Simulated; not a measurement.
CrSBr

Method: r²SCAN, scalar-relativistic; collinear spin; PAW, 500 eV, 8×6×4 k-mesh, Gaussian smearing of 0.05 eV. The datasets are the program's generated set soft_2.

```
CELL_PARAMETERS angstrom
3.53943 0.00000 0.00000
0.00000 4.75669 0.00000
0.00000 0.00000 8.39680
ATOMIC_POSITIONS crystal
Br 0.00000 0.00000 0.66620
Br 0.50000 0.50000 0.33380
Cr 0.50000 0.00000 0.87883
Cr 0.00000 0.50000 0.12117
S 0.50000 0.50000 0.92939
S 0.00000 0.00000 0.07061
```

The chain of runs began from a structure of the Materials Project database, expanded in volume; all values here are this work's own. Such entries can be computed or ordered models and not known phases.

The cell is relaxed to zero pressure at this level.

* Space group: Pmmn (No. 59)
* Volume: 23.56 Å³/atom
* Band gap: 0.99 eV
* Smallest direct gap: 0.99 eV (over both spins)
* Bader charges: Br -0.52; Cr 1.43; S -0.91 e
* Formation energy from the elements (0 K, uncorrected): -1.08 eV/atom

**Question.** What does r²SCAN give for the site spin moments?

**Answer.** Cr 2.79; S -0.12 μB.

Within 0.6 eV of the edges the projected states are 37 % Cr 3d at the top of the valence band and 68 % Cr 3d at the bottom of the conduction band. The valence edge mixes several shells, so no single label fits the gap.

Bader charges against formal ones: Br −0.52 (−1), Cr +1.43 (+3), S −0.91 (−2). The cations give up 48 % of the formal charge; Bader charges stay under formal ones because the anions' density reaches into the cations' basins, the more so the higher the formal charge and the softer the anion.

Kohn–Sham gaps of semilocal functionals lie under measured ones, often by a third or more. The run wasn't fully tested for a lower electronic state. Site moments are of spin, integrated over atomic spheres. The structure is built of weakly bound layers, and this functional has no dispersion term, so their spacing and all that hangs on it (volume, the soft elastic constants, low modes, dielectric constants) are poorly given.

Run times: 5 of the runs behind this (inputs of 6 atoms) took 2 to 3 min of wall time each (median 2.7 min), on 4 threads of Arm Neoverse V2. Launch command: `dft run input.yaml --threads 4 --pin off --max-ram 7168MiB --backend cpu --events-out ev --progress --plain --runs-dir out`. The hosts were shared with other jobs. The program was a development build.
